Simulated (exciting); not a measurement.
# PrBi (Fm-3m) in exciting: further runs

The runs below take PrBi through single point, with PBE.

Everything below comes from runs of exciting sodium. Logs are shortened: lines on timing, memory, paths and dates and some standing lists are left out, and cuts for length are marked.

**1. The crystal as given**

It takes space group Fm-3m (No. 225, cubic). The conventional cell has a = 6.448 Å, b = 6.448 Å, c = 6.448 Å, α = 90.00°, β = 90.00°, γ = 90.00°. Bi (site symmetry m-3m) is surrounded by 6 Pr at 3.22 Å. Around Pr (site symmetry m-3m) lie 6 Bi at 3.22 Å.

**2. Single point, PBE, collinear spin, ferromagnetic start**

input.xml reads:

```xml
<input>
  <title>PrBi</title>
  <structure speciespath="./" tshift="false">
    <crystal scale="1">
      <basevect>0.000000000000 6.092477025793 6.092477025793</basevect>
      <basevect>6.092477025793 0.000000000000 6.092477025793</basevect>
      <basevect>6.092477025793 6.092477025793 0.000000000000</basevect>
    </crystal>
    <species speciesfile="Bi.xml" rmt="2.3">
      <atom coord="0.500000000000 0.500000000000 0.500000000000" bfcmt="0 0 0"/>
    </species>
    <species speciesfile="Pr.xml" rmt="2.3">
      <atom coord="0.000000000000 0.000000000000 0.000000000000" bfcmt="0 0 -8"/>
    </species>
  </structure>
  <groundstate do="fromscratch" ngridk="7 7 7" rgkmax="9.5" gmaxvr="14" lmaxapw="10" lmaxmat="10" lmaxvr="8" xctype="GGA_PBE" stype="Gaussian" swidth="0.00040424" nempty="26" ValenceRelativity="iora*" epsengy="1e-05" epspot="1e-05" maxscl="90" tforce="true" outputlevel="normal">
    <spin reducebf="0.5"/>
  </groundstate>
</input>
```

Potentials or basis: all-electron LAPW+lo, shipped species files, valence relativity iora*.

Started as:

```console
$ OMP_NUM_THREADS=1 exciting_smp
```

INFO.OUT:

```text
================================================================================
EXCITING SODIUM started
[... 10 lines left out ...]

 Lattice vectors (cartesian) :
      0.0000000000      6.0924770258      6.0924770258
      6.0924770258      0.0000000000      6.0924770258
      6.0924770258      6.0924770258      0.0000000000

 Reciprocal lattice vectors (cartesian) :
     -0.5156511285      0.5156511285      0.5156511285
      0.5156511285     -0.5156511285      0.5156511285
      0.5156511285      0.5156511285     -0.5156511285

 Unit cell volume                           :     452.2844913092
 Brillouin zone volume                      :       0.5484384678

 Species :    1 (Bi)
     parameters loaded from                 :    Bi.xml
     name                                   :    bismuth
     nuclear charge                         :     -83.00000000
     electronic charge                      :      83.00000000
     atomic mass                            :  380947.92830000
     muffin-tin radius                      :       2.30000000
     # of radial points in muffin-tin       :     450

     atomic positions (lattice) :
       1 :   0.50000000  0.50000000  0.50000000

     magnetic fields (cartesian) :
       1 :   0.00000000  0.00000000  0.00000000

 Species :    2 (Pr)
     parameters loaded from                 :    Pr.xml
     name                                   :    praseodymium
     nuclear charge                         :     -59.00000000
     electronic charge                      :      59.00000000
     atomic mass                            :  256858.93260000
     muffin-tin radius                      :       2.30000000
     # of radial points in muffin-tin       :     450

     atomic positions (lattice) :
       1 :   0.00000000  0.00000000  0.00000000

     magnetic fields (cartesian) :
       1 :   0.00000000  0.00000000 -8.00000000

 Total number of atoms per unit cell        :       2

 Spin treatment                             :    spin-polarised
 Global magnetic field (cartesian) :        0.00000000   0.00000000   0.00000000
 collinear magnetisation in z-direction

 Number of Bravais lattice symmetries       :      48
 Number of crystal symmetries               :      48

 k-point grid                               :       7    7    7
 Total number of k-points                   :      20
 k-point set is reduced with crystal symmetries

 R^MT_min * |G+k|_max (rgkmax)              :       9.50000000
 Species with R^MT_min                      :       1 (Bi)
 Maximum |G+k| for APW functions            :       4.13043478
 Maximum |G| for potential and density      :      14.00000000

 G-vector grid sizes                        :      40    40    40
 Total number of G-vectors                  :   20875

 Maximum angular momentum used for
     APW functions                          :      10
     computing H and O matrix elements      :      10
     potential and density                  :       8
     inner part of muffin-tin               :       2

 Total nuclear charge                       :    -142.00000000
 Total electronic charge                    :     142.00000000
 Total core charge                          :     114.00000000
 Total valence charge                       :      28.00000000

 Number of empty states                     :      26
 Total number of valence states             :      82

 Maximum Hamiltonian size                   :     582
 Maximum number of plane-waves              :     548
 Total number of local-orbitals             :      34

 Exchange-correlation type                  :      20
     Perdew-Burke-Ernzerhof, Phys. Rev. Lett. 77, 3865 (1996)
     Generalised gradient approximation (GGA)

 Smearing scheme                            :    Gaussian
 Smearing width                             :       0.00040424

 Using multisecant Broyden potential mixing
[... 16 lines left out ...]
+ SCF iteration number :    1                                                  +
++++++++++++++++++++++++++++++++++++++++++++++++++++++++++++++++++++++++++++++++
 Total energy                               :    -30740.88266062
 _______________________________________________________________
 Fermi energy                               :         0.38532814
 Kinetic energy                             :     35239.63537573
 Coulomb energy                             :    -65367.44744092
 Exchange energy                            :      -604.68264154
 Correlation energy                         :        -8.38795389
 No external B-field energy in total energy

 DOS at Fermi energy (states/Ha/cell)       :        76.40876390

 Electron charges :
     core                                   :       114.00000000
     core leakage                           :         0.01010698
     valence                                :        28.00000000
     interstitial                           :         8.09271755
     charge in muffin-tin spheres :
                  atom     1    Bi          :        80.24672310
                  atom     2    Pr          :        53.66055935
     total charge in muffin-tins            :       133.90728245
     total charge                           :       142.00000000

 Moments :
     interstitial                           :         0.11532853
     moment in muffin-tin spheres :
                  atom     1    Bi          :        -0.01983314
                  atom     2    Pr          :         0.16998304
     total moment in muffin-tins            :         0.15014990
     total moment                           :         0.26547843
[... 319 lines left out ...]
 Electron charges :
     core                                   :       114.00000000
     core leakage                           :         0.00973544
     valence                                :        28.00000000
     interstitial                           :         7.57216549
     charge in muffin-tin spheres :
                  atom     1    Bi          :        80.23294905
                  atom     2    Pr          :        54.19488546
     total charge in muffin-tins            :       134.42783451
     total charge                           :       142.00000000

 Moments :
     interstitial                           :         0.26501257
     moment in muffin-tin spheres :
                  atom     1    Bi          :        -0.01013651
                  atom     2    Pr          :         0.66398801
     total moment in muffin-tins            :         0.65385150
     total moment                           :         0.91886407

 RMS change in effective potential (target) :  0.216307      ( 0.100000E-04)
 Absolute change in total energy   (target) :   163.514      ( 0.100000E-04)
 Charge distance                   (target) :  0.580210E-01  ( 0.100000E-04)
 Abs. change in max-nonIBS-force   (target) :   0.00000      ( 0.500000E-04)

++++++++++++++++++++++++++++++++++++++++++++++++++++++++++++++++++++++++++++++++
[... 49 further cycles ...]
+ SCF iteration number :   60                                                  +
++++++++++++++++++++++++++++++++++++++++++++++++++++++++++++++++++++++++++++++++
 Total energy                               :    -30824.40701082
 _______________________________________________________________
 Fermi energy                               :         0.29229157
 Kinetic energy                             :     35187.37695968
 Coulomb energy                             :    -65396.30108819
 Exchange energy                            :      -607.08030791
 Correlation energy                         :        -8.40257441
 No external B-field energy in total energy

 DOS at Fermi energy (states/Ha/cell)       :       510.06321640

 Electron charges :
     core                                   :       114.00000000
     core leakage                           :         0.00962631
     valence                                :        28.00000000
     interstitial                           :         6.52827054
     charge in muffin-tin spheres :
                  atom     1    Bi          :        79.93638466
                  atom     2    Pr          :        55.53534480
     total charge in muffin-tins            :       135.47172946
     total charge                           :       142.00000000

 Moments :
     interstitial                           :         0.05832329
     moment in muffin-tin spheres :
                  atom     1    Bi          :        -0.05553297
                  atom     2    Pr          :         2.01461116
     total moment in muffin-tins            :         1.95907819
     total moment                           :         2.01740149
[... 324 lines left out ...]
 Electron charges :
     core                                   :       114.00000000
     core leakage                           :         0.00962631
     valence                                :        28.00000000
     interstitial                           :         6.52826739
     charge in muffin-tin spheres :
                  atom     1    Bi          :        79.93638417
                  atom     2    Pr          :        55.53534844
     total charge in muffin-tins            :       135.47173261
     total charge                           :       142.00000000

 Moments :
     interstitial                           :         0.05832376
     moment in muffin-tin spheres :
                  atom     1    Bi          :        -0.05553294
                  atom     2    Pr          :         2.01461538
     total moment in muffin-tins            :         1.95908244
     total moment                           :         2.01740620

 RMS change in effective potential (target) :  0.108720E-06  ( 0.100000E-04)
 Absolute change in total energy   (target) :  0.290573E-06  ( 0.100000E-04)
 Charge distance                   (target) :  0.628870E-09  ( 0.100000E-04)
 Abs. change in max-nonIBS-force   (target) :   0.00000      ( 0.500000E-04)

++++++++++++++++++++++++++++++++++++++++++++++++++++++++++++++++++++++++++++++++
| Convergency criteria checked for the last 2 iterations                       +
| Convergence targets achieved. Performing final SCF iteration                 +
++++++++++++++++++++++++++++++++++++++++++++++++++++++++++++++++++++++++++++++++
 Total energy                               :    -30824.40715225
 _______________________________________________________________
 Fermi energy                               :         0.29229159
 Kinetic energy                             :     35187.37687441
 Coulomb energy                             :    -65396.30113963
 Exchange energy                            :      -607.08031261
 Correlation energy                         :        -8.40257443
 No external B-field energy in total energy

 DOS at Fermi energy (states/Ha/cell)       :       510.05946944

 Electron charges :
     core                                   :       114.00000000
     core leakage                           :         0.00962631
     valence                                :        28.00000000
     interstitial                           :         6.52826737
     charge in muffin-tin spheres :
                  atom     1    Bi          :        79.93638416
                  atom     2    Pr          :        55.53534847
     total charge in muffin-tins            :       135.47173263
     total charge                           :       142.00000000

 Moments :
     interstitial                           :         0.05832376
     moment in muffin-tin spheres :
                  atom     1    Bi          :        -0.05553294
                  atom     2    Pr          :         2.01461541
     total moment in muffin-tins            :         1.95908247
     total moment                           :         2.01740623

++++++++++++++++++++++++++++++++++++++++++++++++++++++++++++++++++++++++++++++++
+ Self-consistent loop stopped                                                 +
++++++++++++++++++++++++++++++++++++++++++++++++++++++++++++++++++++++++++++++++
 STATE.OUT is written

--------------------------------------------------------------------------------
- Writing atomic positions and forces                                          -
--------------------------------------------------------------------------------

 Atomic positions (lattice) :
 atom     1  Bi  :     0.50000000    0.50000000    0.50000000
 atom     2  Pr  :     0.00000000    0.00000000    0.00000000

 Total atomic forces including IBS (cartesian) :
 atom     1  Bi  :    -0.00000000    0.00000000    0.00000000
 atom     2  Pr  :     0.00000000   -0.00000000   -0.00000000

 Atomic force components including IBS (cartesian) :
 atom     1  Bi  :    -0.00000000   -0.00000000   -0.00000000   HF force
                 :    -0.00000000   -0.00000000    0.00000000   core correction
                 :     0.00000000    0.00000000    0.00000000   IBS correction
 atom     2  Pr  :     0.00000000    0.00000000    0.00000000   HF force
                 :     0.00000000    0.00000000   -0.00000000   core correction
                 :    -0.00000000   -0.00000000   -0.00000000   IBS correction

********************************************************************************
* Groundstate module stopped                                                   *
********************************************************************************

--------------------------------------------------------------------------------
- CAUTION! Warnings have been written in file WARNING.OUT !                    -
--------------------------------------------------------------------------------
================================================================================
| EXCITING SODIUM stopped                                                      =
================================================================================
```

Wall time 13 min (1 thread of Arm Neoverse V2, shared host); peak memory 0.2 GiB.

Results:

```yaml
Free_energy: -838774.8500 eV
Band_gap_on_the_k_mesh: none (metal or under the smearing width)
Net_moment: 2.02 μB per cell
Site_moments: Bi -0.06; Pr +2.01 μB
All_electrons_inside_the_program's_atomic_spheres: Bi 79.94; Pr 55.54 (radii Bi 2.3, Pr 2.3 bohr)
```

Levels at points of the mesh, in eV from the Fermi level:
Spin up:
| k point | band 12 | band 13 | band 14 | band 15 | band 16 | band 17 | band 18 | band 19 |
| --- | --- | --- | --- | --- | --- | --- | --- | --- |
| (0.00, 0.00, 0.00) | -0.54 | -0.54 | -0.43 | 0.68 | 0.68 | 0.68 | 1.29 | 1.29 |
Spin down:
```tsv
k point	band 11	band 12	band 13	band 14	band 15	band 16
(0.00, 0.00, 0.00)	0.24	0.24	0.24	1.41	1.41	1.41
```

Caveat: the magnetic or orbital state may not be the lowest; the log's total energy holds no entropy term; the free energy is that total less TS from the occupations; spin-orbit coupling is left out, which moves the levels of the heavy elements; without U or exact exchange the f levels are misplaced, which can close gaps and shift moments and volumes. The state reached can hang on the start; a lower one may exist.

[end of part 1 of 2]
